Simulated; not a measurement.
**LaI**

**The experiment.** The Crystallography Open Database holds a cell as deposited of hexagonal LaI (space group P6_3/mmc), temperature not stated (2006): a, c = 3.929, 9.712 Å, 32.46 Å³/atom.

Computed with an electronic-structure code (plane waves, PAW, 420 eV cutoff): PBE, scalar-relativistic, no spin polarisation, Γ-centred 10×10×4 mesh, 0.05 eV Gaussian smearing; PAW files: the program's generated set soft_2.

```cif
data_structure
_symmetry_space_group_name_H-M 'P 1'
_symmetry_Int_Tables_number 1
_cell_length_a 3.9773
_cell_length_b 3.9773
_cell_length_c 9.7128
_cell_angle_alpha 90.000
_cell_angle_beta 90.000
_cell_angle_gamma 120.000
_cell_volume 133.06
loop_
_atom_site_label
_atom_site_type_symbol
_atom_site_fract_x
_atom_site_fract_y
_atom_site_fract_z
_atom_site_occupancy
La1 La 0.00000 0.00000 0.00000 1
La2 La 0.00000 0.00000 0.50000 1
I1 I 0.33333 0.66667 0.25000 1
I2 I 0.66667 0.33333 0.75000 1
```

The chain of runs began from a cell as deposited in COD, expanded in volume.

The cell above was scaled in volume, and shape and atoms were relaxed at each volume within its symmetry. Energies are counted from the cell above.

The cell is relaxed to zero pressure at this level.

| V (Å³/atom) | ΔE (meV/atom) | P (GPa) |
| --- | --- | --- |
| 31.44 | 15.0 | 2.8 |
| 31.93 | 7.7 | 1.9 |
| 32.60 | 1.9 | 0.9 |
| 33.27 | 0.0 | 0.0 |
| 33.93 | 1.7 | -0.8 |
| 34.60 | 6.5 | -1.5 |
| 35.59 | 18.8 | -2.4 |
| 36.59 | 36.4 | -3.2 |

Task: What do the points give for the equilibrium volume, the bulk modulus and its pressure derivative (third-order Birch–Murnaghan)?

Result: V0 = 33.27 Å³/atom, B0 = 43 GPa, B0′ = 5.0.

B0·V0 = 42.5 GPa × 33.27 Å³ = 8.83 eV/atom sets the scale: near the minimum ΔE ≈ ½ B0 V0 x², with x = V/V0 − 1, and a pressure of 0.4 GPa squeezes the volume by about 1 %. At the ends of the curve: x = −5.5 % predicts 13.4 meV/atom and the run gives 15.0; x = +10.0 % predicts 44.0 meV/atom and the run gives 36.4. The lopsidedness is anharmonic: atoms resist being pushed together more than being pulled apart.

**Comparison.** The computed cell (3.977, 9.713 Å, 33.27 Å³/atom) differs from the database's by +2.5 % in volume, about +0.8 % in length. The axes miss by +1.2 %, +0.0 %. PBE usually overestimates volumes by a few per cent. The static lattice also lacks zero-point motion and thermal expansion, roughly 0.9 to 2.2 % in volume at 300 K (room temperature assumed) by Grüneisen's rule, γ·3k_BT/(B0·V0) with γ of 1 to 2.5, so its own overestimate is larger than the figure.

These numbers lack spin–orbit coupling. The run is a metal.

Wall time of the runs with 4 atoms in the input, where recorded: PBE fixed-volume relaxation (7 runs), 10 to 14 s each; PBE single point, 31 s. They ran on 2 threads of Arm Neoverse V2. Launch command: `dft run input.yaml --threads 2 --pin off --max-ram 2662MiB --backend cpu --events-out ev --progress --plain --runs-dir out`. The times give a sense of scale, and aren't a controlled comparison. The hosts were shared, so the times are rough. The program was a development build.
